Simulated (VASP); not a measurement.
# Si (Fd-3m) in VASP: further runs

One crystal, Si, is run at these levels: PBE; tasks: single point.

All numbers are computed with VASP 6.6.1; they aren't measurements. Logs are shortened: lines on timing, memory, paths and dates and some standing lists are left out, and cuts for length are marked.

## Step 1: The undisturbed crystal

Symmetry: Fd-3m, No. 227, cubic system. Conventional cell: a = 5.444 Å, b = 5.444 Å, c = 5.444 Å, α = 90.00°, β = 90.00°, γ = 90.00°. Around Si (site symmetry -43m) lie 4 Si at 2.36 Å.

## Step 2: Single point, PBE (grid = ENCUT=600 dk=0.45 cell=2x2x2 ISMEAR=0 SIGMA=0.05 LREAL=Auto EDIFF=1e-06)

File INCAR:

```
ALGO = Fast
EDIFF = 1E-6
ENCUT = 600
GGA = PE
ISIF = 2
ISMEAR = 0
LASPH = T
LCHARG = F
LREAL = Auto
LWAVE = F
NBANDS = 44
NELM = 120
PREC = Accurate
SIGMA = 0.05
```

File KPOINTS:

```
k-points
0
Gamma
  3 3 3
```

File POSCAR:

```
TiSi15
1.0
    0.0000000000      5.4437023730      5.4437023730
    5.4437023730      0.0000000000      5.4437023730
    5.4437023730      5.4437023730      0.0000000000
Ti Si
1 15
Direct
    0.2500000000      0.2500000000      0.2500000000
    0.2500000000      0.2500000000      0.7500000000
    0.2500000000      0.7500000000      0.2500000000
    0.2500000000      0.7500000000      0.7500000000
    0.7500000000      0.2500000000      0.2500000000
    0.7500000000      0.2500000000      0.7500000000
    0.7500000000      0.7500000000      0.2500000000
    0.7500000000      0.7500000000      0.7500000000
    0.3750000000      0.3750000000      0.3750000000
    0.3750000000      0.3750000000      0.8750000000
    0.3750000000      0.8750000000      0.3750000000
    0.3750000000      0.8750000000      0.8750000000
    0.8750000000      0.3750000000      0.3750000000
    0.8750000000      0.3750000000      0.8750000000
    0.8750000000      0.8750000000      0.3750000000
    0.8750000000      0.8750000000      0.8750000000
```

Potentials or basis: VASP PAW PBE potentials, release 64 (Ti_sv, Si).

Command:

```bash
$ cat potpaw_PBE.64/Ti_sv/POTCAR potpaw_PBE.64/Si/POTCAR > POTCAR
$ mpirun -np 1 vasp_std > vasp.out
```

OUTCAR:

```text
EDIFF = 1E-6
   ENCUT = 600
   GGA = PE
   ISIF = 2
   ISMEAR = 0
   LASPH = T
   LREAL = Auto
   NELM = 120
   PREC = Accurate

 Found      4 irreducible k-points:

 Following reciprocal coordinates:
            Coordinates               Weight
  0.000000  0.000000  0.000000      1.000000
  0.333333  0.000000  0.000000      8.000000
  0.333333  0.333333  0.000000      6.000000
 -0.333333  0.333333  0.000000     12.000000
   k-points           NKPTS =      4   k-points in BZ     NKDIM =      4   number of bands    NBANDS=     44
   number of dos      NEDOS =    301   number of ions     NIONS =     16
   total plane-waves  NPLWV = 262144
   dimension x,y,z NGX =    64 NGY =   64 NGZ =   64
   dimension x,y,z NGXF=   128 NGYF=  128 NGZF=  128
   ions per type =               1  15
   NGX,Y,Z   is equivalent  to a cutoff of  13.82, 13.82, 13.82 a.u.
   NGXF,Y,Z  is equivalent  to a cutoff of  27.64, 27.64, 27.64 a.u.
 SYSTEM =  unknown system
   PREC   = accura    normal or accurate (medium, high low for compatibility)
   ISTART =      0    job   : 0-new  1-cont  2-samecut
   ICHARG =      2    charge: 1-file 2-atom 10-const
   ISPIN  =      1    spin polarized calculation?
   LNONCOLLINEAR =      F non collinear calculations
   LSORBIT =      F    spin-orbit coupling
   LASPH  =      T    aspherical Exc in radial PAW
   ENCUT  =  600.0 eV  44.10 Ry    6.64 a.u.  15.38 15.38 15.38*2*pi/ulx,y,z
   NELM   =    120;   NELMIN=  2; NELMDL= -5     # of ELM steps
   EDIFF  = 0.1E-05   stopping-criterion for ELM
   LREAL  =      T    real-space projection
   EDIFFG = 0.1E-04   stopping-criterion for IOM
   NSW    =      0    number of steps for IOM
   IBRION =     -1    ionic relax: 0-MD 1-quasi-New 2-CG
   NFREE  =      0    steps in history (QN), initial steepest desc. (CG)
   ISIF   =      2    stress and relaxation
   ISYM   =      2    0-nonsym 1-usesym 2-fastsym
   POTIM  = 0.5000    time-step for ionic-motion
   TEBEG  =    0.0;   TEEND  =   0.0 temperature during run
   PSTRESS=    0.0 pullay stress
   NELECT =      72.0000    total number of electrons
   NUPDOWN=      -1.0000    fix difference up-down
   EMIN   =  10.00;   EMAX   =-10.00  energy-range for DOS
   EFERMI =   0.00;   METHOD = LEGACY
   ISMEAR =     0;   SIGMA  =   0.05  broadening in eV -4-tet -1-fermi 0-gaus
   EFERMI_NEDOS =   21; number of points for ismear=-14 and -15
   IALGO  =     68    algorithm
   IMIX   =      4    mixing-type and parameters
     AMIX     =   0.40;   BMIX     =  1.00
     AMIX_MAG =   1.60;   BMIX_MAG =  1.00
  volume/ion in A,a.u.               =      20.16       136.08
  Fermi-wavevector in a.u.,A,eV,Ry     =   0.992997  1.876492 13.415931  0.986043
  Thomas-Fermi vector in A             =   2.124848
   LORBIT       =      0    0 simple, 1 ext, 2 COOP (PROOUT), +10 PAW based schemes
   GGA     = PE    functional components
   LHFCALC =     F    Hartree Fock is set to
   AEXX    =    0.0000 exact exchange contribution
   IVDW    =     0    specifies the selected vdW correction
   LEPSILON=     F    determine dielectric tensor
   LRPA    =     F    only Hartree local field effects (RPA)
 non-spin polarized calculation
 RMM-DIIS sequential band-by-band and
 Gauss-broadening in eV      SIGMA  =   0.05
  energy-cutoff  :      600.00
  volume of cell :      322.64
 maximum number of plane-waves:     10849
 NGX is ok and might be reduce to    64
   NGX = 31   NGY = 31   NGZ = 31

 number of electron      72.0000000 magnetization

 Free energy of the ion-electron system (eV)
  ---------------------------------------------------
  ext. energy  EPLUGINS =         0.00000000
  ---------------------------------------------------
  free energy    TOTEN  =       -86.38064869 eV

  energy without entropy =      -86.38056820  energy(sigma->0) =      -86.38060845

 E-fermi :   5.5120     XC(G=0):  -9.4539

 val. band max:        5.4078542627   @ k =   0.0000   0.0000   0.0000
 cond. band min:       5.6115809668   @ k =   0.0000   0.0000   0.0000
 fundamental gap:      0.2037267042
 Fermi energy:         5.5119777831

 k-point     1 :       0.0000    0.0000    0.0000
  band No.  band energies     occupation
      1     -50.8579      2.00000
      2     -27.1748      2.00000
      3     -27.1748      2.00000
      4     -27.1748      2.00000
      5      -5.9626      2.00000
      6      -3.7956      2.00000
[... 36 lines left out ...]
     43       7.3621      0.00000
     44       7.3633      0.00000

 k-point     2 :       0.3333    0.0000    0.0000
  band No.  band energies     occupation
      1     -50.8579      2.00000
      2     -27.1748      2.00000
      3     -27.1748      2.00000
      4     -27.1748      2.00000
      5      -5.6192      2.00000
      6      -4.6111      2.00000
[... 36 lines left out ...]
     43       7.8291      0.00000
     44       7.8748      0.00000

 k-point     3 :       0.3333    0.3333    0.0000
  band No.  band energies     occupation
      1     -50.8579      2.00000
      2     -27.1748      2.00000
      3     -27.1748      2.00000
      4     -27.1748      2.00000
      5      -5.4996      2.00000
      6      -4.1858      2.00000
[... 36 lines left out ...]
     43       7.6540      0.00000
     44       8.0316      0.00000

 k-point     4 :      -0.3333    0.3333    0.0000
  band No.  band energies     occupation
      1     -50.8579      2.00000
      2     -27.1748      2.00000
      3     -27.1748      2.00000
      4     -27.1748      2.00000
      5      -5.0900      2.00000
      6      -4.7930      2.00000
[... 36 lines left out ...]
     43       7.9318      0.00000
     44       8.6054      0.00000

------------------------ aborting loop because EDIFF is reached ----------------------------------------

  FORCE on cell =-STRESS in cart. coord.  units (eV):
  Direction    XX          YY          ZZ          XY          YZ          ZX
  --------------------------------------------------------------------------------------
  -------------------------------------------------------------------------------------
  Total        8.4825703      8.4825703      8.4825703     -0.0000000      0.0000000     -0.0000000
  in kB       42.1235473     42.1235473     42.1235473     -0.0000000      0.0000000     -0.0000000
  external PRESSURE =      42.1235473 kB  Pullay stress =       0.0000000 kB

 VOLUME and BASIS-vectors are now :
 -----------------------------------------------------------------------------
  energy-cutoff  :      600.00
  volume of cell :      322.64
      direct lattice vectors                 reciprocal lattice vectors
     0.000000000  5.443702373  5.443702373    -0.091849254  0.091849254  0.091849254
     5.443702373  0.000000000  5.443702373     0.091849254 -0.091849254  0.091849254
     5.443702373  5.443702373  0.000000000     0.091849254  0.091849254 -0.091849254

 POSITION                                       TOTAL-FORCE (eV/Angst)
 -----------------------------------------------------------------------------------
      2.72185      2.72185      2.72185         0.000000      0.000000      0.000000
      5.44370      5.44370      2.72185         0.000000      0.000000     -0.093346
      5.44370      2.72185      5.44370         0.000000     -0.093346      0.000000
      8.16555      5.44370      5.44370         0.093346      0.000000      0.000000
      2.72185      5.44370      5.44370        -0.093346      0.000000      0.000000
      5.44370      8.16555      5.44370         0.000000      0.093346      0.000000
[... 8 lines left out ...]
      6.80463      6.80463      9.52648         0.008448      0.008448     -0.008448
      9.52648      9.52648      9.52648        -0.008448     -0.008448     -0.008448
 -----------------------------------------------------------------------------------
    total drift:                                0.000001      0.000001      0.000001

  FREE ENERGIE OF THE ION-ELECTRON SYSTEM (eV)
  ---------------------------------------------------
  free  energy   TOTEN  =       -86.3806486931 eV

  energy  without entropy=      -86.3805682020  energy(sigma->0) =      -86.38060845
```

OSZICAR:

```text
N       E                     dE             d eps       ncg     rms          rms(c)
DAV:   1     0.376553079053E+03    0.37655E+03   -0.31883E+04   352   0.157E+03
DAV:   2    -0.460717271057E+02   -0.42262E+03   -0.41298E+03   408   0.287E+02
DAV:   3    -0.860283680393E+02   -0.39957E+02   -0.38859E+02   544   0.753E+01
[... 19 lines left out ...]
RMM:  23    -0.863806453119E+02   -0.10754E-05   -0.52258E-05   473   0.253E-02    0.267E-02
RMM:  24    -0.863806472237E+02   -0.19118E-05   -0.33540E-05   414   0.170E-02    0.185E-02
RMM:  25    -0.863806481252E+02   -0.90145E-06   -0.16601E-05   362   0.124E-02    0.146E-02
RMM:  26    -0.863806483374E+02   -0.21228E-06   -0.12795E-05   401   0.123E-02    0.582E-03
RMM:  27    -0.863806486931E+02   -0.35569E-06   -0.60753E-06   307   0.820E-03
   1 F= -.86380649E+02 E0= -.86380608E+02  d E =-.804911E-04
```

stdout:

```text
POSCAR found type information on POSCAR TiSi
 POSCAR found :  2 types and      16 ions
 scaLAPACK will be used
 LDA part: xc-table for (Slater+PW92), standard interpolation
 POSCAR, INCAR and KPOINTS ok, starting setup
 FFT: planning ... GRIDC
 FFT: planning ... GRID_SOFT
 FFT: planning ... GRID
 WAVECAR not read
 entering main loop
```

Run time: 8.1 min. Hardware: 1 thread of Intel Xeon Platinum 8259CL at 2.50GHz (Skylake/Cascade Lake), shared host; peak memory 0.56 GiB.

These settings aren't checked as converged: the numbers below hold their error.

What came out:

```yaml
Free_energy: -86.3806 eV
Pressure: 4.2 GPa
Largest_force: 1.656 eV/Å
Band_gap_on_the_k_mesh: 0.20 eV, direct
```

## Step 3: Single point, PBE (grid = ENCUT=600 dk=0.35 cell=3x3x2 ISMEAR=0 SIGMA=0.05 LREAL=Auto EDIFF=1e-06)

File INCAR:

```
SYSTEM = Si
ALGO = Fast
EDIFF = 1E-6
ENCUT = 600
GGA = PE
ISIF = 2
ISMEAR = 0
KPAR = 2
LASPH = .TRUE.
LCHARG = .FALSE.
LREAL = Auto
LWAVE = .FALSE.
NBANDS = 84
NCORE = 1
NELM = 120
PREC = Accurate
SIGMA = 0.05
```

File KPOINTS:

```
k-points
0
G
  2 2 3
  0 0 0
```

File POSCAR:

```
Si
1.0
    0.0000000000      8.1655535595      8.1655535595
    8.1655535595      0.0000000000      8.1655535595
    5.4437023730      5.4437023730      0.0000000000
Si
36
Direct
    0.1666666667      0.1666666667      0.2500000000
    0.1666666667      0.1666666667      0.7500000000
    0.1666666667      0.5000000000      0.2500000000
    0.1666666667      0.5000000000      0.7500000000
    0.1666666667      0.8333333333      0.2500000000
    0.1666666667      0.8333333333      0.7500000000
    0.5000000000      0.1666666667      0.2500000000
    0.5000000000      0.1666666667      0.7500000000
    0.5000000000      0.5000000000      0.2500000000
    0.5000000000      0.5000000000      0.7500000000
    0.5000000000      0.8333333333      0.2500000000
    0.5000000000      0.8333333333      0.7500000000
    0.8333333333      0.1666666667      0.2500000000
    0.8333333333      0.1666666667      0.7500000000
    0.8333333333      0.5000000000      0.2500000000
    0.8333333333      0.5000000000      0.7500000000
    0.8333333333      0.8333333333      0.2500000000
    0.8333333333      0.8333333333      0.7500000000
    0.2500000000      0.2500000000      0.3750000000
    0.2500000000      0.2500000000      0.8750000000
    0.2500000000      0.5833333333      0.3750000000
    0.2500000000      0.5833333333      0.8750000000
    0.2500000000      0.9166666667      0.3750000000
    0.2500000000      0.9166666667      0.8750000000
    0.5833333333      0.2500000000      0.3750000000
    0.5833333333      0.2500000000      0.8750000000
    0.5833333333      0.5833333333      0.3750000000
    0.5833333333      0.5833333333      0.8750000000
    0.5833333333      0.9166666667      0.3750000000
    0.5833333333      0.9166666667      0.8750000000
    0.9166666667      0.2500000000      0.3750000000
    0.9166666667      0.2500000000      0.8750000000
    0.9166666667      0.5833333333      0.3750000000
    0.9166666667      0.5833333333      0.8750000000
    0.9166666667      0.9166666667      0.3750000000
    0.9166666667      0.9166666667      0.8750000000
```

Potentials or basis: VASP PAW PBE potentials, release 64 (Si).

Command:

```bash
$ cat potpaw_PBE.64/Si/POTCAR > POTCAR
$ mpirun -np 4 vasp_std > vasp.out
```

It took 4.7 min on 4 MPI ranks of Intel Xeon Platinum 8559C (Emerald Rapids), shared host; peak memory 0.73 GiB.

These settings aren't checked as converged: the numbers below hold their error.

What came out:

| Item | Value |
| --- | --- |
| Free energy | -194.8434 eV |
| Pressure | 1.3 GPa |
| Band gap on the k mesh | 0.72 eV |

Caveat: an odd mesh through Γ misses points on the zone boundary, where band edges often lie.

## Step 4: Single point, PBE (grid = ENCUT=350 dk=1.6 cell=3x3x2 ISMEAR=0 SIGMA=0.05 LREAL=Auto EDIFF=1e-06)

File INCAR:

```
SYSTEM = Si
ALGO = Fast
EDIFF = 1E-6
ENCUT = 350
GGA = PE
ISIF = 2
ISMEAR = 0
KPAR = 1
LASPH = .TRUE.
LCHARG = .FALSE.
LREAL = Auto
LWAVE = .FALSE.
NBANDS = 84
NCORE = 2
NELM = 120
PREC = Accurate
SIGMA = 0.05
```

File KPOINTS:

```
k-points
0
G
  1 1 1
  0 0 0
```

POSCAR is that of step 3.

Command:

```bash
$ cat potpaw_PBE.64/Si/POTCAR > POTCAR
$ mpirun -np 4 vasp_std > vasp.out
```

It took 18 s on 4 MPI ranks of Intel Xeon Platinum 8559C (Emerald Rapids), shared host; peak memory 0.25 GiB.

The run converged, but some of its settings lie outside the range that counts as converged, so its numbers aren't taken as properties of the crystal.

Results:

```yaml
Free_energy: -182.0068 eV
Pressure: 3.0 GPa
Band_gap_on_the_k_mesh: 0.68 eV
```

Caveat: the k mesh is coarse (spacing up to 1.00 Å⁻¹), so the values aren't converged; the result breaks the symmetry of the cell; an odd mesh through Γ misses points on the zone boundary, where band edges often lie; the run breaks the cell's symmetry a little.

## Step 5: For comparison

An earlier run on the cell as given: functional PBE; potentials or basis VASP PAW PBE potentials, release 64 (Si); cutoff 520 eV; k mesh 8 × 8 × 8; occupations fermi-dirac, width 0.05 eV; no spin polarisation.

* Pressure: 1.3 GPa
* Band gap on the k mesh: 0.63 eV, indirect (least direct gap 2.56 eV)
